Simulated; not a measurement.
Crystal: CaCl2.

```xyz
6
Lattice="6.4052 0.0000 0.0000 0.0000 6.4052 0.0000 0.0000 0.0000 4.1843" Properties=species:S:1:pos:R:3 pbc="T T T"
Ca    0.0000    0.0000    0.0000
Ca    3.2026    3.2026    2.0922
Cl    1.2605    5.1447    2.0922
Cl    1.9421    1.9421    0.0000
Cl    5.1447    1.2605    2.0922
Cl    4.4631    4.4631    0.0000
```

The cell comes from a database or a generator and needn't be the stable form of this composition.

Base run:

* Program: an electronic-structure code
* Functional: PBEsol
* Potentials or basis: built-in PAW
* Cutoff: 420 eV
* Density cutoff: 1680 eV
* k mesh: 4 × 4 × 7
* Occupations: fermi-dirac, width 0.05 eV
* Spin: no spin polarisation

Its results: band gap on the k mesh 5.23 eV, direct; pressure -1.1 GPa; largest force 0.054 eV/Å.

The run is repeated on the same cell with these changes: functional from PBEsol to LDA. What comes out?

Band gap on the k mesh 5.05 eV, direct; pressure -2.9 GPa; largest force 0.081 eV/Å.

LDA binds more tightly than PBEsol, so the same cell stands under less pressure.

Caveats: the PAW data sets come from PBE, with cores solved anew for the run's functional, which leaves a small shift of forces and pressure.

Not every run made on this cell is shown here.

Wall-clock times with 6 atoms in the input: PBEsol band structure, 47 s; LDA band structure, 56 s. They ran on 2 threads of Intel Xeon at 2.5 GHz (Skylake/Cascade Lake). The times give a sense of scale, and aren't a controlled comparison. The hosts were shared with other jobs. The program was a development build.
